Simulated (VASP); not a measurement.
Crystal: SrAl2Ge2.

```
Sr Al Ge
1.0
     4.22796    0.00000    0.00000
    -2.11398    3.66152    0.00000
     0.00000    0.00000    7.47074
Sr Al Ge
1 2 2
Direct
  0.00000 0.00000 0.00000
  0.66667 0.33333 0.37612
  0.33333 0.66667 0.62388
  0.66667 0.33333 0.72595
  0.33333 0.66667 0.27405
```

The cell comes from a database or a generator and needn't be the stable form of this composition.

```yaml
Program: VASP 6.6.1
Task: relaxation of cell and atoms
Functional: LDA
Potentials_or_basis: VASP PAW LDA potentials, release 64 (Sr_sv, Al, Ge_d)
Cutoff: 600 eV
k_mesh: 9 × 9 × 5
Occupations: gaussian, width 0.03 eV
Spin: no spin polarisation
```

At the start: pressure -2.6 GPa; volume 23.13 Å³/atom.

Question: How do energy, volume and symmetry change on relaxing?

Answer: Over 10 steps the energy falls by 10.2 meV/atom and the volume is 22.03 Å³/atom (-4.8 %); space group P-3m1 (No. 164, to 0.05 Å).

Step by step:
| step | energy change (eV) | largest force (eV/Å) | pressure (GPa) | volume (Å³) |
| --- | --- | --- | --- | --- |
| 1 | 0.0000 | 0.0861 | -2.58 | 115.65 |
| 2 | -0.0409 | 0.2490 | 0.76 | 109.52 |
| 3 | -0.0431 | 0.2171 | 0.06 | 110.62 |
| 4 | -0.0474 | 0.1390 | 0.04 | 110.45 |
| 5 | -0.0508 | 0.0420 | 0.00 | 110.07 |
| 6 | -0.0509 | 0.0178 | 0.02 | 110.12 |
| 7 | -0.0511 | 0.0133 | 0.02 | 110.17 |
| 8 | -0.0511 | 0.0129 | 0.00 | 110.17 |
| 9 | -0.0511 | 0.0124 | 0.00 | 110.17 |
| 10 | -0.0511 | 0.0092 | 0.02 | 110.16 |

Final structure:
```
CELL_PARAMETERS angstrom
4.17782 0.00000 0.00000
-2.08891 3.61810 0.00000
0.00000 0.00000 7.28766
ATOMIC_POSITIONS crystal
Sr 0.00000 0.00000 0.00000
Al 0.66667 0.33333 0.37460
Al 0.33333 0.66667 0.62540
Ge 0.66667 0.33333 0.73061
Ge 0.33333 0.66667 0.26939
```

Cost: the LDA cell relaxation behind this (5 atoms in its input) took 15 min of wall time on one MPI rank of Intel Xeon Platinum 8259CL (Skylake/Cascade Lake). Launch command: `mpirun -np 1 vasp_std > vasp.out`. The host was shared with other jobs.
